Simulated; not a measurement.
BBr3: gradients before and after relaxing the atoms

Start: a structure deposited in the COD, atoms as given.

```yaml
crystal:
  lattice:
    - [6.43040, 0.00000, 0.00000]
    - [-3.21520, 5.56889, 0.00000]
    - [0.00000, 0.00000, 6.84660]
  atoms:
    - { symbol: B, position: [0.33333, 0.66667, 0.25000] }
    - { symbol: B, position: [0.66667, 0.33333, 0.75000] }
    - { symbol: Br, position: [0.04715, 0.36314, 0.25000] }
    - { symbol: Br, position: [0.68401, 0.04715, 0.75000] }
    - { symbol: Br, position: [0.63686, 0.68401, 0.25000] }
    - { symbol: Br, position: [0.95285, 0.63686, 0.75000] }
    - { symbol: Br, position: [0.31599, 0.95285, 0.25000] }
    - { symbol: Br, position: [0.36314, 0.31599, 0.75000] }
```

Atom numbers follow the list; atoms alike are taken as one site, whose name carries the number of the first.

The numbers come from a DFT calculation (PBE, plane waves and PAW, scalar-relativistic, 420 eV cutoff, Γ-centred 6×6×5 k-points, Fermi–Dirac smearing 0.01 eV).

The largest force at the start is 0.13 eV/Å. Relaxing the ions at fixed cell moves them by 0.013 Å at most (atom 5, Br) and 0.011 Å rms. End positions:

```
CELL_PARAMETERS angstrom
6.43040 0.00000 0.00000
-3.21520 5.56889 0.00000
0.00000 0.00000 6.84660
ATOMIC_POSITIONS crystal
B 0.33333 0.66667 0.25000
B 0.66667 0.33333 0.75000
Br 0.04744 0.36124 0.25000
Br 0.68619 0.04744 0.75000
Br 0.63876 0.68619 0.25000
Br 0.95256 0.63876 0.75000
Br 0.31381 0.95256 0.25000
Br 0.36124 0.31381 0.75000
```

```json
{"site": "B", "atom": "1", "moved (Å)": "0.000", "first shell before": "3 Br at 1.90 Å", "first shell after": "3 Br at 1.90 Å", "V_zz before (10²¹ V/m²)": "2.11", "η before": "0.00"}
{"site": "Br", "atom": "3", "moved (Å)": "0.013", "first shell before": "1 B at 1.90 Å", "first shell after": "1 B at 1.90 Å", "V_zz before (10²¹ V/m²)": "46.2", "η before": "0.52"}
```

(1) How do the gradients change?

Results:

(1) 

```tsv
site	atom	V_zz after	η after	change of V_zz
B	1	2.11	0.00	0.00
Br	3	46.6	0.51	+0.43
```

The largest change of V_zz is on Br, from 46.2 to 46.6. In per cent, |V_zz| changes by 0 on B, +1 on Br (all sites that start above 0.5).

Of two timed runs behind this (inputs of 8 atoms), the shorter took 13 s of wall time and the longer 24 s, on one thread of Arm Neoverse V2. Launch command: `dft run input.yaml --threads 1 --pin off --max-ram 3072MiB --backend cpu --events-out ev --progress --plain --runs-dir out`. The hosts were shared, and the program was a development build.
